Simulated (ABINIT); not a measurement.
Runs of ABINIT 10.8.3 (patched build) on BaH2. Symmetry: P6_3/mmc, No. 194, hexagonal system. The conventional cell has a = 4.462 Å, b = 4.462 Å, c = 6.055 Å, α = 90.00°, β = 90.00°, γ = 120.00°. Around Ba (site symmetry -6m2) lie 3 H at 2.58 Å. H (site symmetry -3m) is surrounded by 6 Ba at 2.99 Å and 8 H at 2.99 to 3.03 Å. Around H (site symmetry -6m2) lie 3 Ba at 2.58 Å. The cell comes from a database or a generator and needn't be the stable form of this composition.

```csv
task,level,potentials or basis,k mesh,cutoff (eV),fine-grid cutoff,gap on the mesh (eV),pressure (GPa)
band structure,revPBE,JTH PAW PBE v2.0,7 × 7 × 5,680,1278.94 eV,2.00,1.0
band structure,WC,JTH PAW PBE v2.0,7 × 7 × 5,816,1414.99 eV,(c),-2.0
band structure,HCTH407,JTH PAW PBE v2.0,7 × 7 × 5,680,1278.94 eV,2.26,2.4
band structure,LDA-PZ,JTH PAW LDA v2.0,7 × 7 × 5,816,1414.99 eV,(a),-3.0
single point,PBEsol,JTH PAW PBE v2.0,6 × 6 × 4,816,1414.99 eV,1.44,-1.8
band structure,RPBE,JTH PAW PBE v2.0,7 × 7 × 5,680,1278.94 eV,2.04,(b)
single point,PBEsol,JTH PAW PBE v2.0,4 × 4 × 3,816,1414.99 eV,2.00,-1.8
single point,LDA,JTH PAW LDA v2.0,4 × 4 × 3,816,1414.99 eV,1.90,-3.0
```

Alike in all rows: no spin polarisation; cell as given; smearing fermi-dirac 0.05 eV.

Fill in the values left out.

(a) 1.56; (b) 1.4; (c) 1.70.

Caveats: this set's barium file shifts pressures by 1.5 GPa and gaps by 0.1 eV against other sets; spin-orbit coupling is left out, which moves the levels of the heavy elements; the PAW data sets were made with another functional, which shifts forces and pressure a little (some runs); the mesh misses the band edges, which the band path finds closer together (some runs); an odd mesh through Γ misses points on the zone boundary, where band edges often lie (some runs).

A k mesh can miss the band edges, and the runs leave out spin-orbit coupling on Ba.

Runs at the PBE level aren't shown here.

Wall-clock times with 6 atoms in the input: LDA single point, 24 s; PBEsol single point (2 runs), 34 to 76 s each; revPBE band structure, 2.2 min; RPBE band structure, 2.2 min; HCTH407 band structure, 2.6 min; LDA-PZ band structure, 3.2 min; WC band structure, 3.6 min. They ran on one thread of Arm Neoverse V1. Launch command: `abinit run.abi > log 2>&1`. The times give a sense of scale, and aren't a controlled comparison. The hosts were shared, so the times are rough.
